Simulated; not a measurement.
Set up this calculation, as the native input.

```
Task                                : band structure
Functional                          : r2SCAN
Potentials or basis                 : built-in PAW
Cutoff                              : 500 eV (not typed: the program's choice for these potentials)
k mesh                              : 10 × 10 × 5
Occupations                         : fermi-dirac, width 0.05 eV
Spin                                : no spin polarisation
Hubbard terms                       : Cu d U = 2 eV
Path                                : [["X", "G", "Y"], ["L", "G", "Z"], ["N", "G", "M"], ["R", "G"]]
Points for each segment of the path : 14
Hubbard projectors                  : ortho-atomic (the default)
Double counting                     : fll (the default)
```

The system is CuO.

```xyz
4
Lattice="0.1896 -2.1723 -2.0431 -2.0197 0.1063 -1.9598 2.3832 2.2858 -4.3894" Properties=species:S:1:pos:R:3 pbc="T T T"
Cu    0.1715    0.1749   -4.1029
Cu   -1.7484   -1.9559   -4.0297
O     0.4097    0.0276   -6.3425
O     0.1667    0.0172   -2.1166
```

The cell comes from a database or a generator and needn't be the stable form of this composition.

The cell isn't the ideal one: all atoms moved at random, sigma 0.1 Å a component, cell strained at random, sigma 0.1.

The input as run:

input.yaml

```yaml
crystal:
  lattice:
    - [0.18960382, -2.17228837, -2.0431441]
    - [-2.01972352, 0.10629521, -1.95983549]
    - [2.38320037, 2.28583939, -4.38944304]
  atoms:
    - { symbol: Cu, position: [0.45623224, 0.53068563, 0.48541174] }
    - { symbol: Cu, position: [0.97428428, 0.98586739, 0.0243612] }
    - { symbol: O, position: [0.80166267, 0.74472112, 0.73928024] }
    - { symbol: O, position: [0.26782081, 0.23872587, 0.25094681] }
hamiltonian:
  xc: r2scan
  pseudopotentials: { kind: paw }
  hubbard: { sites: [{ species: Cu, l: d, u_eff: 2.0 }] }
kpoints:
  mp_grid: { grid: [10, 10, 5] }
  band_path:
    path:
      - [[0.0, 0.0, -0.5], [0.0, 0.0, 0.0], [-0.5, 0.0, 0.0]]
      - [[-0.5, 0.0, -0.5], [0.0, 0.0, 0.0], [0.5, 0.5, 0.5]]
      - [[0.5, 0.5, 0.0], [0.0, 0.0, 0.0], [0.0, 0.5, 0.5]]
      - [[0.0, 0.5, 0.0], [0.0, 0.0, 0.0]]
    npoints: 14
scf:
  occupations: { method: fermi_dirac, width: 0.05 }
  n_extra_bands: 10
output:
  forces: true
  stress: true
  eigenvalues: true
  fatbands: false
```

Potentials or basis: built-in PAW.

Launch:

```console
$ dft run input.yaml --threads 2 --pin off --max-ram 5632MiB --backend cpu --events-out ev --progress --plain --runs-dir out
```

It gave:

```
Pressure               : -10.0 GPa
Largest force          : 1.639 eV/Å
Band gap on the k mesh : none (metal or under the smearing width)
```

Caveat: the run has no spin polarisation; U without spin polarisation on a metal has little footing; the PAW data sets come from PBE, with cores solved anew for the run's functional, which leaves a small shift of forces and pressure; forces of over 1 eV/Å show positions far from the minimum, so gaps and moduli don't describe the material at rest.

It took 63 s on 2 threads of Arm Neoverse V1, on a shared host, peak memory 0.8 GiB.
